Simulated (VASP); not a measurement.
Input of a VASP 6.6.1 run:

The input INCAR:

```
  PREC = Accurate
  ENCUT = 520
  EDIFF = 1E-6
  ISMEAR = 0
  SIGMA = 0.1
  LREAL = F
  LASPH = T
  NELM = 60
  ALGO = Normal
  ISIF = 2
  LWAVE = F
  LCHARG = T
  GGA = PS
  LELF = T
  LVHAR = T
  NBANDS = 16
```

KPOINTS

```
Automatic mesh
0
Gamma
  14 14 14
```

POSCAR

```
SiRu
1.0
    2.8356682069      0.0000000000      0.0000000000
    0.0000000000      2.8356682069      0.0000000000
    0.0000000000      0.0000000000      2.8356682069
Si Ru
1 1
Direct
    0.5000000000      0.5000000000      0.5000000000
    0.0000000000      0.0000000000      0.0000000000
```

Potentials or basis: VASP PAW PBE potentials, release 64 (Si, Ru_pv).

Command:

```sh
$ cat potpaw_PBE.64/Si/POTCAR potpaw_PBE.64/Ru_pv/POTCAR > POTCAR
$ mpirun -np 1 vasp_std > vasp.out
```

Q: Predict the pressure.

A: 26.0 GPa.

Q: Predict the band gap on the k mesh.

A: None (metal or under the smearing width).

Caveat: so large a pressure means that the cell lies far from this level's equilibrium, or that cutoff or potentials fall short; the potentials were made for another functional, which shifts forces and pressure.

The PBEsol single point behind this (2 atoms in its input) needed 17 s of wall time on one MPI rank of Intel Xeon Platinum 8488C (Sapphire Rapids). The host was shared with other jobs, which can slow a run.
